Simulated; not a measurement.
**Pressure against volume: YP**

```
Y P
1.0
     0.00000    2.83100    2.83100
     2.83100    0.00000    2.83100
     2.83100    2.83100    0.00000
Y P
1 1
Direct
  0.50000 0.50000 0.50000
  0.00000 0.00000 0.00000
```

The cell is COD entry 1537922, as deposited and not checked against the literature; nothing was relaxed.

Methods: DFT, PBE, all-electron LAPW, scalar-relativistic; DFT, PBE, PAW with the program's default frozen-core files, scalar-relativistic.

For LAPW: a Γ-centred 10×10×10 k mesh, Fermi–Dirac smearing of 0.05 eV, basis error target 1 meV/atom, no spin polarisation. PAW takes a cutoff of 420 eV at this cell. The runs share mesh, smearing and spin set-up. Plane-wave (PAW) pressures include the program's estimate of the Pulay term.

The cell above is scaled evenly, with fractional coordinates and shape held.

Estimate the equilibrium volume and bulk modulus that full-potential LAPW gives for this fixed shape.

V0 = 22.79 Å³/atom, B0 = 86 GPa, B0′ = 3.8, from a third-order Birch–Murnaghan fit to these pressures:
| V/V(cell) | V (Å³/atom) | P, LAPW (GPa) | P, PAW (GPa) | free energy over the lowest listed, PAW (meV/atom) |
| --- | --- | --- | --- | --- |
| 0.9405 | 21.339 | 6.37 | 6.38 | 27.3 |
| 0.9700 | 22.009 | 3.19 | 3.20 | 7.5 |
| 1.0000 | 22.689 | 0.38 | 0.39 | 0.0 |
| 1.0300 | 23.370 | -2.06 | -2.05 | 3.7 |
| 1.0600 | 24.051 | -4.17 | -4.16 | 17.0 |

PAW's V0 lies 0.01 % from the all-electron value and its B0 0.0 %. Symmetry fixes shape and coordinates here, so this is the relaxed modulus.

Run times: 10 timed runs behind this (inputs of 2 atoms) took 2.9 to 13 s of wall time each (median 6.8 s), on one thread (processor not recorded). Launch command: `dft run input.yaml --threads 1 --pin off --max-ram 2048MiB --backend cpu --events-out ev --progress --plain --runs-dir out`. The program was a development build.
